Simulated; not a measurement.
Rigid (010) slab of TiAl2, space group Cmmm (No. 65):

```
CELL_PARAMETERS angstrom
3.93327 0.00000 0.00000
0.00000 4.00775 0.00000
0.00000 0.00000 23.07474
ATOMIC_POSITIONS crystal
Al 0.50000 0.00000 0.36837
Al 0.00000 0.50000 0.36837
Ti 0.00000 0.00000 0.45052
Al 0.50000 0.50000 0.45941
Al 0.00000 0.50000 0.54248
Ti 0.50000 0.00000 0.54972
Al 0.00000 0.00000 0.63424
Al 0.50000 0.50000 0.63443
```

These are results of DFT PBE, scalar-relativistic, plane waves, PAW, not measurements. Cutoff 420 eV; k points 7×7×1 on the computed 9-atom cell (Γ-centred); Gaussian smearing, width 0.10 eV; no spin polarisation. The cell repeats along c with a dipole correction in the vacuum.

An adatom of F is held over the places (i/6, j/6) of the 1×1 surface cell, counted from the highest atom (Al), and only its height relaxes; one adatom per 15.8 Å².

Heights over the highest slab atom in Å:

```csv
i,j=0,j=1,j=2,j=3,j=4,j=5
0,1.70,1.60,1.38,1.42,1.38,1.60
1,1.59,1.49,1.33,1.40,1.33,1.49
2,1.32,1.28,1.49,1.60,1.49,1.28
3,1.26,1.31,1.59,1.70,1.59,1.31
4,1.32,1.28,1.49,1.60,1.49,1.28
5,1.59,1.49,1.33,1.40,1.33,1.49
```

**Question.** Among these places, where is the adatom most and least stable, and how far apart in energy?

**Answer.** Lowest at (i, j) = (2, 1), (2, 5), (4, 1), (4, 5); highest at (0, 3), 1.28 eV above. All energies in eV:

| i | j=0 | j=1 | j=2 | j=3 | j=4 | j=5 |
| --- | --- | --- | --- | --- | --- | --- |
| 0 | 0.11 | 0.20 | 0.70 | 1.28 | 0.70 | 0.20 |
| 1 | 0.09 | 0.08 | 0.33 | 0.71 | 0.33 | 0.08 |
| 2 | 0.22 | 0.00 | 0.07 | 0.19 | 0.07 | 0.00 |
| 3 | 0.59 | 0.20 | 0.06 | 0.08 | 0.06 | 0.20 |
| 4 | 0.22 | 0.00 | 0.07 | 0.19 | 0.07 | 0.00 |
| 5 | 0.09 | 0.08 | 0.33 | 0.71 | 0.33 | 0.08 |

Spin polarisation was left out, and a magnetic state may lie lower.

Wall times, where recorded: PBE relaxation (17 runs, 8 to 9 atoms), 13 s to 4.9 min each on 1 to 2 threads; PBE cell relaxation (6 atoms), 4.3 min on one thread. They ran on various Intel Xeon processors. Launch command of the longest: `dft run input.yaml --threads 1 --pin off --max-ram 2560MiB --backend cpu --events-out ev --progress --plain --runs-dir out`. The times give a sense of scale, and aren't a controlled comparison. The hosts were shared with other jobs. The program was a development build.
